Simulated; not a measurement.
# Field gradients at the nuclei in Sc2Ge2O7

The cell is a computed structure from the Materials Project (it need not be an observed phase), taken as it stands.

```
CELL_PARAMETERS angstrom
0.00000 4.81190 4.81190
4.81190 0.00000 4.81190
4.81190 4.81190 0.00000
ATOMIC_POSITIONS crystal
Sc 0.62500 0.62500 0.62500
Sc 0.12500 0.62500 0.62500
Sc 0.62500 0.12500 0.62500
Sc 0.62500 0.62500 0.12500
Ge 0.12500 0.62500 0.12500
Ge 0.12500 0.12500 0.62500
Ge 0.62500 0.12500 0.12500
Ge 0.12500 0.12500 0.12500
O 0.75000 0.75000 0.75000
O 0.20692 0.79308 0.79308
O 0.20692 0.79308 0.20692
O 0.79308 0.79308 0.20692
O 0.79308 0.20692 0.79308
O 0.20692 0.20692 0.79308
O 0.45692 0.04308 0.04308
O 0.79308 0.20692 0.20692
O 0.04308 0.45692 0.04308
O 0.04308 0.04308 0.45692
O 0.45692 0.45692 0.04308
O 0.45692 0.04308 0.45692
O 0.04308 0.45692 0.45692
O 0.50000 0.50000 0.50000
```

Atom numbers follow the list; atoms alike are taken as one site, whose name carries the number of the first.

Level of theory: DFT, r2SCAN, plane waves and PAW, scalar-relativistic, 500 eV cutoff, Γ-centred 4×4×4 k-points, Fermi–Dirac smearing 0.02 eV.

V_zz is the principal component of the electric field gradient with the largest magnitude, η = (V_xx − V_yy)/V_zz and C_Q = eQV_zz/h. Directions are in the Cartesian axes of the cell vectors above, for the atom listed; none is given where the gradient is under 0.02 or η is above 0.95.

```json
{"site": "Sc", "first atom": "1", "first shell": "8 O at 2.08–2.35 Å", "V_zz (10²¹ V/m²)": "-4.77", "η": "0.00", "direction of V_zz (x, y, z)": "0.58 0.58 0.58"}
{"site": "Ge", "first atom": "5", "first shell": "6 O at 1.88 Å", "V_zz (10²¹ V/m²)": "2.91", "η": "0.00", "direction of V_zz (x, y, z)": "0.58 -0.58 0.58"}
{"site": "O9", "first atom": "9", "first shell": "4 Sc at 2.08 Å", "V_zz (10²¹ V/m²)": "0.00", "η": "–", "direction of V_zz (x, y, z)": "–"}
{"site": "O10", "first atom": "10", "first shell": "2 Ge at 1.88 Å, 2 Sc at 2.35 Å", "V_zz (10²¹ V/m²)": "-5.98", "η": "0.60", "direction of V_zz (x, y, z)": "0.00 0.71 0.71"}
```

An axis of threefold or higher order runs through Sc and Ge, so V_zz lies along it and η is zero. O9 sits on a cubic site, where every gradient vanishes.

Run time: the run behind this (22 atoms in its input) needed 39 s (wall time) on one thread of Arm Neoverse V2. The command was `dft run input.yaml --threads 1 --pin off --max-ram 2560MiB --backend cpu --events-out ev --progress --plain --runs-dir out`. The host was shared, and the program was a development build.
